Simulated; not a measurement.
# K (P-1): convergence with scf convergence dr2 threshold

Aim: find how far scf convergence dr2 threshold must go before the results for K settle, at PBEsol. This setting moves, with any that are tied to it; all else stays.

All numbers are computed with an electronic-structure code; they aren't measurements. Logs are shortened: lines on timing, memory, paths and dates and some standing lists are left out, and cuts for length are marked.

## (1) The cell of the first run

The typed cell holds 1 atom: a = 10.288 Å, b = 9.828 Å, c = 4.346 Å, α = 90.81°, β = 90.41°, γ = 89.59°.

This isn't the form of K at room conditions, which is bcc.

The cell isn't the ideal one: cell strained at random at fixed volume.

## (2) With scf convergence dr2 threshold 0.01

Input file input.yaml:

```yaml
crystal:
  lattice:
    - [10.287955, 0.036159, -0.036307]
    - [0.036159, 9.827193, -0.070101]
    - [-0.015577, -0.030077, 4.346171]
  atoms:
    - { symbol: K, position: [0.003499, 0.00029, 0.001815] }
hamiltonian:
  xc: pbesol
  pseudopotentials: { kind: paw }
kpoints:
  mp_grid: { grid: [2, 2, 5] }
scf:
  occupations: { method: gaussian, width: 0.05 }
  convergence: { dr2_threshold: 0.01 }
output:
  forces: true
  stress: true
  eigenvalues: true
```

Potentials or basis: built-in PAW.

Command:

```bash
$ dft run input.yaml --threads 2 --pin off --max-ram 5632MiB --backend cpu --events-out ev --progress --plain --runs-dir out
```

Output:

```text
Warning: scf.convergence.dr2_threshold = 1e-2 eV is looser than this run's default, which is 1e-7 eV or tighter. The error in the forces grows as the threshold's square root, so leave the key out unless less accurate forces are enough
Warning: output.stress: scf.convergence.dr2_threshold = 1e-2 eV is looser than the 1e-10 eV advised for a printed stress (1e-10 eV for each atom of the cell: 1). What an SCF threshold leaves in a stress goes as its square root, and in the free energy as the threshold itself, and one threshold admits the most on a small cell: of the crystals measured, under no hybrid functional and no lock of the moments, on runs that ended without the residual-converged pass, on stresses that held no estimate of that error, the worst erred by over 100 MPa in a component at 1e-7 eV an atom and by under 5 at 1e-10. Set scf.convergence.dr2_threshold to 1e-10 eV or tighter. The threshold is an SCF's pass mark: one that does not reach it within its budget of iterations ends unconverged, or closes short of it on a stop that the run arms, and scf.convergence.dr2_threshold's page says what that costs each kind of run
Warning: RAYON_NUM_THREADS=2 ignored (pool sized by the plan → 2); use --threads N
Engine: dft, aarch64-unknown-linux-gnu
Pseudopotentials: kind: paw
Pseudopotential: K, paw, valence charge 9, recommended cutoff 420 eV (normal), K.paw
Functional definition: PBEsol
  exchange = pbesol_x
  correlation = pbesol_c
Crystal: 1 atoms, lattice volume = 439.373 Å³
Basis set: ecut = 420 eV, 8605 PW (Γ), exchange–correlation on 144×144×60 points (8 copies of the dense FFT grid, shifted against one another)
Bands: 9, of which v1, the nominal top of the filled ones, is band 5 counted from 1 (4 counted from 0)
Symmetry: 2 space group operations
Space group: P-1 (ITA 2), of the structure as read, at distance tolerance 7.6e-5 Å
k-points: 12 of 20
Non-local potential: K, projectors of the file, l = 0: 3, l = 1: 2, l = 2: 2
PAW form: soft (Blöchl's): semilocal exchange-correlation on the pseudo side does not see the compensation charge
PAW frozen core: K, regenerated for the run's functional, and the local potential with it (the file was generated under x = pbe(κ = 0.804, μ = 0.2195149727645171), c = pbe(β = 0.06672455060314922))
PAW one-centre angular grid: K, 110 points (default); XC on 64 Gauss nodes
Initial density: superposition of atomic densities (neutral atoms: chi_scale 0, normalization atom), corrected by the library's trained network
Initial wavefunctions: pseudopotential atomic-orbital guess
Functional: x = pbesol(κ = 0.804, μ = 0.12345679012345678), c = pbesol(β = 0.046)
SCF iter   1: F=—  HF=-1515.463892 eV  |F-HF|=—  |Δ(HF+E_count)|=         —  Δρ=5.61e-4  dr2=2.05e-3  ethr=1.77e-3  ⟨swp⟩=6.9  Hψ=957  notcnv=0
preconditioner: auto → LDOS  [metal: Δε(μ)=0.029 eV  Ē_g=2.343 eV  σ=0.050 eV  W_gap=0.31  n_scr=20 (ndim 8)  ℏωp=1.8 eV  f_vac=0.627  D(μ)=5.69/eV (n_scr^D=22)  β→1.0]
iter 2 did not close the SCF: its close was put off for the readings that it lacked (scf_convergence_deferred on its scf_iter line)
SCF iter   2: F=-1515.464773 eV  HF=-1515.464845 eV  |F-HF|=7.21e-5  |Δ(HF+E_count)|=   9.53e-4  Δρ=2.64e-4  dr2=4.05e-4  ethr=2.28e-5  ⟨swp⟩=2.0  Hψ=297  notcnv=0  defer=4
iter 3 did not close the SCF: its close was put off for the readings that it lacked (scf_convergence_deferred on its scf_iter line)
SCF iter   3: F=-1515.464838 eV  HF=-1515.464853 eV  |F-HF|=1.57e-5  |Δ(HF+E_count)|=   7.87e-6  Δρ=1.20e-4  dr2=1.50e-4  ethr=4.50e-6  ⟨swp⟩=2.0  Hψ=160  notcnv=0  defer=4
iter 4 did not close the SCF: its close was put off for the readings that it lacked (scf_convergence_deferred on its scf_iter line)
SCF iter   4: F=-1515.464862 eV  HF=-1515.464863 eV  |F-HF|=9.89e-7  |Δ(HF+E_count)|=   9.65e-6  Δρ=3.69e-5  dr2=3.74e-5  ethr=1.66e-6  ⟨swp⟩=2.6  Hψ=140  notcnv=0  defer=4
iter 5 did not close the SCF: its close was put off for the readings that it lacked (scf_convergence_deferred on its scf_iter line)
SCF iter   5: F=-1515.464865 eV  HF=-1515.464864 eV  |F-HF|=1.94e-6  |Δ(HF+E_count)|=   6.47e-7  Δρ=9.76e-6  dr2=3.31e-6  ethr=4.15e-7  ⟨swp⟩=1.7  Hψ=112  notcnv=0  defer=4
SCF iter   6: F=-1515.464866 eV  HF=-1515.464866 eV  |F-HF|=5.96e-8  |Δ(HF+E_count)|=   2.57e-6  Δρ=2.95e-6  dr2=1.35e-7  ethr=3.67e-8  ⟨swp⟩=4.0  Hψ=523  notcnv=0
SCF 1 converged in 6 iterations: F = -1515.464866 eV  dr2 = 1.35e-7
SCF converged after 6 iterations
Free energy (F): -1515.464866 eV
Harris-Foulkes:  -1515.464866 eV  (|F-HF|=5.96e-8)
Internal energy: -1515.457725 eV  (E = F + TS)
E sigma→0 (E₀):  -1515.461296 eV
Entropy (-TS):   -0.007141 eV (-7.141 meV/atom)
Fermi energy:    -1.848040 eV
--- Per-component energies (eV) ---
  E_band       = -176.580412
  E_kinetic    = 251.214125
  E_local      = -1208.719357  (includes V_loc(G=0)·N_el)
  E_nonlocal   = 14.013771
  E_hartree    = 478.503865
  E_xc         = -131.190839
  E_vxc        = -160.638609  (∫ρ·V_xc dr)
  E_paw        = -761.833851  (= ΣΔE_a)
  E_vpaw       = -29.454232  (= ΣTr[D̂ρ^β])
  E_aug_tail   = -0.000003  (compensation charges beyond the density's cutoff)
  E_ewald      = -157.553320
  E_core_change = 0.107885  (= ΣΔE_core)
  E_smearing   = -0.007141  (= −TS)
  E_closure    = 0.000000  (closes the sum)
  Σ components = -1515.464866   (vs F -1515.464866, Δ=0.00e0)
--- Forces (eV/Å), atoms counted from 1 ---
  atom   1  K      0.00000000     0.00000000     0.00000000
  max |Σ_I F_I| component: 0.00e0 eV/Å
--- Stress (GPa, compression-positive) ---
       -0.005062      -0.000056       0.000183
       -0.000056      -0.009791       0.000358
        0.000183       0.000358      -0.051118
  P = ⅓ Tr σ = -0.0220 GPa (-0.220 kbar)
--- Band table (eV; the first three rows and the last of 12) ---
  k-point 0: bands = ["-34.1664", "-17.7187", "-17.7184", "-17.6411", "-2.2918", "-0.3015", "-0.2395", "0.2483", "0.4800"]
  k-point 1: bands = ["-34.1652", "-17.7160", "-17.7157", "-17.6675", "-1.9161", "-0.0668", "-0.0112", "0.5899", "0.7836"]
  k-point 2: bands = ["-34.1631", "-17.7118", "-17.7115", "-17.7097", "-0.8778", "0.5234", "0.5555", "0.6121", "1.6465"]
  k-point 11: bands = ["-34.1631", "-17.7118", "-17.7115", "-17.7097", "-0.7954", "0.3552", "0.3874", "0.7151", "1.5529"]
```

Wall time 2.1 s (2 threads of Arm Neoverse V2, shared host); peak memory 0.45 GiB.

Results:

```
Free energy            : -1515.4649 eV
Pressure               : 0.0 GPa
Band gap on the k mesh : none (metal or under the smearing width)
```

## (3) With scf convergence dr2 threshold 0.001

Edit input.yaml of step 2 so:

```diff
@@ -14,3 +14,3 @@
   occupations: { method: gaussian, width: 0.05 }
-  convergence: { dr2_threshold: 0.01 }
+  convergence: { dr2_threshold: 0.001 }
 output:
```

Potentials or basis: built-in PAW.

Command:

```bash
$ dft run input.yaml --threads 2 --pin off --max-ram 5632MiB --backend cpu --events-out ev --progress --plain --runs-dir out
```

Wall time 2.1 s (2 threads of Arm Neoverse V2, shared host); peak memory 0.45 GiB.

What came out:

* Free energy: -1515.4649 eV
* Pressure: 0.0 GPa
* Band gap on the k mesh: none (metal or under the smearing width)

## (4) With scf convergence dr2 threshold 0.0001

Edit input.yaml of step 3 so:

```diff
@@ -14,3 +14,3 @@
   occupations: { method: gaussian, width: 0.05 }
-  convergence: { dr2_threshold: 0.001 }
+  convergence: { dr2_threshold: 0.0001 }
 output:
```

Command:

```bash
$ dft run input.yaml --threads 2 --pin off --max-ram 5632MiB --backend cpu --events-out ev --progress --plain --runs-dir out
```

Run time: 2 s. Hardware: 2 threads of Arm Neoverse V2, shared host; peak memory 0.45 GiB.

What came out:

- Free energy: -1515.4649 eV
- Pressure: 0.0 GPa
- Band gap on the k mesh: none (metal or under the smearing width)

## (5) With scf convergence dr2 threshold 1e-05

Edit input.yaml of step 4 so:

```diff
@@ -14,3 +14,3 @@
   occupations: { method: gaussian, width: 0.05 }
-  convergence: { dr2_threshold: 0.0001 }
+  convergence: { dr2_threshold: 1.0e-05 }
 output:
```

Command:

```bash
$ dft run input.yaml --threads 2 --pin off --max-ram 5632MiB --backend cpu --events-out ev --progress --plain --runs-dir out
```

It took 2 s on 2 threads of Arm Neoverse V2, shared host; peak memory 0.46 GiB.

Results:

- Free energy: -1515.4649 eV
- Pressure: 0.0 GPa
- Band gap on the k mesh: none (metal or under the smearing width)

## (6) With scf convergence dr2 threshold 1e-06

Edit input.yaml of step 5 so:

```diff
@@ -14,3 +14,3 @@
   occupations: { method: gaussian, width: 0.05 }
-  convergence: { dr2_threshold: 1.0e-05 }
+  convergence: { dr2_threshold: 1.0e-06 }
 output:
```

Potentials or basis: built-in PAW.

Command:

```bash
$ dft run input.yaml --threads 2 --pin off --max-ram 5632MiB --backend cpu --events-out ev --progress --plain --runs-dir out
```

Run time: 1.9 s. Hardware: 2 threads of Arm Neoverse V2, shared host; peak memory 0.46 GiB.

Results (log left out):

- Free energy: -1515.4649 eV
- Pressure: 0.0 GPa
- Band gap on the k mesh: none (metal or under the smearing width)

## (7) With scf convergence dr2 threshold 1e-07

Edit input.yaml of step 6 so:

```diff
@@ -14,3 +14,3 @@
   occupations: { method: gaussian, width: 0.05 }
-  convergence: { dr2_threshold: 1.0e-06 }
+  convergence: { dr2_threshold: 1.0e-07 }
 output:
```

Command:

```bash
$ dft run input.yaml --threads 2 --pin off --max-ram 5632MiB --backend cpu --events-out ev --progress --plain --runs-dir out
```

It took 1.8 s on 2 threads of Arm Neoverse V2, shared host; peak memory 0.46 GiB.

It converged, with:

* Free energy: -1515.4649 eV
* Pressure: 0.0 GPa
* Band gap on the k mesh: none (metal or under the smearing width)

## (8) With scf convergence dr2 threshold 1e-09

Edit input.yaml of step 7 so:

```diff
@@ -14,3 +14,3 @@
   occupations: { method: gaussian, width: 0.05 }
-  convergence: { dr2_threshold: 1.0e-07 }
+  convergence: { dr2_threshold: 1.0e-09 }
 output:
```

Command:

```bash
$ dft run input.yaml --threads 2 --pin off --max-ram 5632MiB --backend cpu --events-out ev --progress --plain --runs-dir out
```

Wall time 1.9 s (2 threads of Arm Neoverse V2, shared host); peak memory 0.46 GiB.

Results (log left out):

```
Free energy            : -1515.4649 eV
Pressure               : 0.0 GPa
Band gap on the k mesh : none (metal or under the smearing width)
```

## (9) With scf convergence dr2 threshold 1e-11

Edit input.yaml of step 8 so:

```diff
@@ -14,3 +14,3 @@
   occupations: { method: gaussian, width: 0.05 }
-  convergence: { dr2_threshold: 1.0e-09 }
+  convergence: { dr2_threshold: 1.0e-11 }
 output:
```

Potentials or basis: built-in PAW.

Command:

```bash
$ dft run input.yaml --threads 2 --pin off --max-ram 5632MiB --backend cpu --events-out ev --progress --plain --runs-dir out
```

Run time: 2.1 s. Hardware: 2 threads of Arm Neoverse V2, shared host; peak memory 0.46 GiB.

It converged, with:

```
Free energy            : -1515.4649 eV
Pressure               : 0.0 GPa
Band gap on the k mesh : none (metal or under the smearing width)
```

## (10) Summary

```tsv
scf convergence dr2 threshold	energy less the tightest run, at zero smearing (meV/atom)	SCF cycles	CPU time (s)	peak memory (GiB)
0.01	0.00	6	4	0.45
0.001	0.00	6	4	0.45
0.0001	0.00	6	3.8	0.45
1e-05	0.00	6	3.9	0.46
1e-06	0.00	6	3.5	0.46
1e-07	0.00	7	3.3	0.46
1e-09	0.00	8	3.5	0.46
1e-11	0.00	10	4	0.46
```

Against the tightest run, the energy stays within 1 meV/atom from 0.01 on. The tightest run that finished is the yardstick and may itself not be fully converged.

Caveats: the PAW data sets come from PBE, with cores solved anew for the run's functional, which leaves a small shift of forces and pressure.
